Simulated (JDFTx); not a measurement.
# HfH2: equation of state with PBE

The system is HfH2.

```
Hf H
1.0
    -1.73900    1.73900    2.18050
     1.73900   -1.73900    2.18050
     1.73900    1.73900   -2.18050
Hf H
1 2
Direct
  0.00000 0.00000 0.00000
  0.25000 0.75000 0.50000
  0.75000 0.25000 0.50000
```

```yaml
Program: JDFTx 1.7.0 (patched build)
Task: equation of state
Functional: PBE
Potentials_or_basis: PseudoDojo-SR-PBE-0.5-standard
Cutoff: 980 eV
Density_cutoff: 7837 eV
k_mesh: 11 × 11 × 11
Occupations: fermi-dirac, width 0.05 eV
Spin: no spin polarisation
Bands: 13
Density_cutoff_over_wavefunction_cutoff: 8
Max_SCF_steps: 100
SCF_threshold_on_the_energy: 1e-09 Ha
Solver_of_the_electrons: scf
```

The equilibrium volume is 8.75 Å³/atom, the bulk modulus at fixed shape and positions is 148 GPa and the pressure derivative of the bulk modulus is 3.9.

Energy against volume, from the lowest point:
```csv
volume (Å³/atom),energy (meV/atom)
8.265,13.76
8.440,5.41
8.616,0.94
8.792,0.00
8.968,2.24
9.144,7.37
9.320,15.12
```

Caveat: the cell was scaled at fixed shape and fractional positions, which overstates the stiffness of a crystal with free parameters, most of all of layers and chains. The run has no spin-orbit coupling, so splittings on Hf are missing.
